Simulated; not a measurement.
Te2W:

```
W Te
1.0
     3.49600    0.00000    0.00000
     0.00000    6.28200    0.00000
     0.00000    0.00000   14.07000
W Te
4 8
Direct
  0.00000 0.90050 0.50000
  0.50000 0.09950 0.00000
  0.50000 0.54140 0.51490
  0.00000 0.45860 0.01490
  0.50000 0.80020 0.36000
  0.00000 0.19980 0.86000
  0.00000 0.85170 0.11070
  0.50000 0.14830 0.61070
  0.50000 0.35590 0.15510
  0.00000 0.64410 0.65510
  0.00000 0.29410 0.40350
  0.50000 0.70590 0.90350
```

Program: an electronic-structure code. Alike in all runs: task band structure; potentials or basis built-in PAW; no spin polarisation; cell as given; k mesh 8 × 5 × 2; cutoff (eV) 420; smearing fermi-dirac 0.05 eV.

Task: Order these runs on this cell by their pressure, lowest first.
A. level exchange-only PBE
B. level LDA+U; U W d U = 3.5 eV; hubbard projectors ortho-atomic (the default); double counting fll (the default)
C. level PBEsol+U; U W d U = 3.5 eV; hubbard projectors ortho-atomic (the default); double counting fll (the default)
D. level RPBE

Result: B (-3.3 GPa), C (-1.3 GPa), D (4.5 GPa), A (16.2 GPa).

Caveats: the PAW data sets come from PBE, with cores solved anew for the run's functional, which leaves a small shift of forces and pressure; this functional lacks dispersion, which binds the layers, so the pressure and a relaxed spacing across them are unreliable (some runs); U without spin polarisation on a metal has little footing (some runs); the U is typed as a test and isn't derived for this compound (some runs); so large a pressure means that the cell lies far from this level's equilibrium, or that cutoff or potentials fall short (some runs).

Runs at the PBE level aren't shown here.

Time and hardware: 4 timed runs behind this (inputs of 12 atoms) needed 2.4 to 4.7 min of wall time each, on 2 threads of AMD EPYC 7B13 (Zen 3) or AMD EPYC 9B14 (Zen 4). Among them: PBEsol+U band structure, 2.7 min; RPBE band structure, 3.1 min; LDA+U band structure, 4.7 min. Launch command: `dft run input.yaml --threads 2 --pin off --max-ram 5120MiB --backend cpu --events-out ev --progress --plain --runs-dir out`. Each time covers all that its run computed. The hosts were shared with other jobs. The program was a development build.
